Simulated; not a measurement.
The system is CuTe.

```
Te Cu
1.0
     3.15500    0.00000    0.00000
     0.00000    4.09200    0.00000
     0.00000    0.00000    6.95600
Te Cu
2 2
Direct
  0.50000 0.50000 0.77870
  0.00000 0.00000 0.22130
  0.50000 0.00000 0.54730
  0.00000 0.50000 0.45270
```

Base run:

* Program: an electronic-structure code
* Functional: PBEsol
* Potentials or basis: all-electron LAPW, scalar-relativistic
* Cutoff: 269 eV (chosen from the basis error)
* Basis error allowed: 0.002 eV/atom
* k mesh: 8 × 7 × 4
* Occupations: fermi-dirac, width 0.05 eV
* Spin: no spin polarisation
* Hubbard terms: Cu d U = 4 eV

Its results: band gap on the k mesh none (metal or under the smearing width); pressure -2.1 GPa; largest force 0.137 eV/Å.

After a change of settings the same cell gave: band gap on the k mesh none (metal or under the smearing width); pressure -1.3 GPa; largest force 0.123 eV/Å. Which change was it?
A. hubbard terms from Cu d U = 4 eV to Cu d U = 8 eV
B. hubbard terms from Cu d U = 4 eV to none
C. hubbard terms from Cu d U = 4 eV to Cu d U = 2 eV

A.

Caveats: U is the effective U less J, on atomic orbitals that reach past the spheres; this functional lacks dispersion, which binds the layers, so the pressure and a relaxed spacing across them are unreliable; U without spin polarisation on a metal has little footing; the U is typed as a test and isn't derived for this compound.

Time and hardware: 5 timed runs behind this (inputs of 4 atoms) needed 75 to 94 s of wall time each (median 89 s), on 2 threads of Intel Xeon at 2.5 GHz (Skylake/Cascade Lake). Launch command: `dft run input.yaml --threads 2 --pin off --max-ram 8192MiB --backend cpu --events-out ev --progress --plain --runs-dir out`. The hosts were shared, and the program was a development build.
